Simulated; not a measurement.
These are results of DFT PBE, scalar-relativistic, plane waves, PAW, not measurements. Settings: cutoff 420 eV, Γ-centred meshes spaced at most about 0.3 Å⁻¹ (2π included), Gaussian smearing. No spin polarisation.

All energies are static (0 K, no zero-point motion).

Compare these two cells of InSe, each relaxed at this level.

A.

```
In Se
1.0
     4.08628    0.00000    0.00000
    -2.04314    3.53882    0.00000
     0.00000    0.00000   18.70982
In Se
4 4
Direct
  0.33333 0.66667 0.17455
  0.66667 0.33333 0.67454
  0.33333 0.66667 0.32545
  0.66667 0.33333 0.82546
  0.33333 0.66667 0.60653
  0.66667 0.33333 0.10653
  0.33333 0.66667 0.89347
  0.66667 0.33333 0.39347
```

B.

```
In Se
1.0
     2.04367    1.17991    9.31407
    -2.04367    1.17991    9.31407
     0.00000   -2.35983    9.31407
In Se
2 2
Cartesian
  0.0000 0.0000 2.9801
  0.0000 0.0000 0.1544
  0.0000 0.0000 17.5095
  0.0000 0.0000 22.8814
```

Problem. Which form is favoured at zero pressure, and by what margin per atom?

Solution. They are level within the accuracy (under 1 meV/atom apart). A has space group P6_3/mmc (No. 194), 33.8 Å³/atom and a gap of 0.80 eV on its mesh; B has space group R3m (No. 160), 33.7 Å³/atom and a gap of 0.77 eV. Counting Se atoms around In (those within 1.25 times the shortest such distance or 1.15 times the sum of covalent radii, 1.27 where that leaves under three), A and B both have In 3. Origin: A, reached from a cell as deposited in COD; B, reached from a Materials Project cell, among other starts.

No dispersion correction is applied, so the spacing and binding between layers, chains or molecules are poorly described (P6_3/mmc, R3m), and this can change margins and order among such cells. Kohn–Sham gaps at this level usually fall short of measured ones.
